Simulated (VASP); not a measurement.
Here is a VASP 6.6.1 calculation.

Contents of POSCAR:

```
MgSe
1.0
    0.0000000000      2.9689276942      2.9689276942
    2.9689276942      0.0000000000      2.9689276942
    2.9689276942      2.9689276942      0.0000000000
Se Mg
1 1
Direct
    0.7500000000      0.7500000000      0.7500000000
    0.0000000000      0.0000000000      0.0000000000
```

Contents of INCAR.step1:

```
ALGO     = Normal         # electronic algorithm
EDIFF    = 1E-8           # SCF threshold, eV
EDIFFG   = -0.002         # ionic threshold
ENCUT    = 600            # plane-wave cutoff, eV
IBRION   = 2              # ionic algorithm
ISIF     = 3              # what is computed and relaxed
ISMEAR   = 0              # smearing method
LASPH    = True           # aspherical terms in the spheres
LCHARG   = False          # write CHGCAR
LMIXTAU  = True         
LREAL    = False          # projectors in reciprocal space
LWAVE    = False          # write WAVECAR
METAGGA  = R2SCAN         # meta-GGA
NELM     = 60             # most SCF steps
NSW      = 40             # ionic steps
PREC     = Accurate       # precision mode
SIGMA    = 0.05           # smearing width, eV
```

The input INCAR.step2:

```
ALGO     = Normal         # electronic algorithm
EDIFF    = 1E-8           # SCF threshold, eV
ENCUT    = 600            # plane-wave cutoff, eV
IBRION   = 6              # ionic algorithm
ISIF     = 3              # what is computed and relaxed
ISMEAR   = 0              # smearing method
LASPH    = True           # aspherical terms in the spheres
LCHARG   = False          # write CHGCAR
LMIXTAU  = True         
LREAL    = False          # projectors in reciprocal space
LWAVE    = False          # write WAVECAR
METAGGA  = R2SCAN         # meta-GGA
NELM     = 60             # most SCF steps
NFREE    = 2            
NSW      = 1              # ionic steps
POTIM    = 0.015          # step
PREC     = Accurate       # precision mode
SIGMA    = 0.05           # smearing width, eV
```

KPOINTS

```
k-points
0
Gamma
  6 6 6
```

Potentials or basis: VASP PAW PBE potentials, release 64 (Se, Mg).

The run is started by

```bash
$ cat potpaw_PBE.64/Se/POTCAR potpaw_PBE.64/Mg/POTCAR > POTCAR
$ cp INCAR.step1 INCAR
$ mpirun -np 1 vasp_std > vasp.out
$ cp CONTCAR POSCAR
$ cp INCAR.step2 INCAR
$ mpirun -np 1 vasp_std > vasp.out
```

(1) Estimate the elastic constants C11, C12, C44.

(2) What does it give for the Voigt bulk modulus?

(3) Predict the space group after relaxing (to 0.05 Å).

(4) What does it give for the highest phonon frequency at Γ, LO-TO splitting left out?

(5) What does it give for the relaxed volume?

## Answers

(1) 64, 44, 26 GPa.

(2) 50 GPa.

(3) F-43m (No. 216).

(4) 273 cm⁻¹.

(5) 26.19 Å³/atom.

Caveat: the PAW data sets were made with another functional, which shifts forces and pressure a little.

The r2SCAN elastic-constant run behind this (2 atoms in its input) took 16 min of wall time on one MPI rank of Intel Xeon 6975P-C (Granite Rapids). The host was shared, so the time is rough.
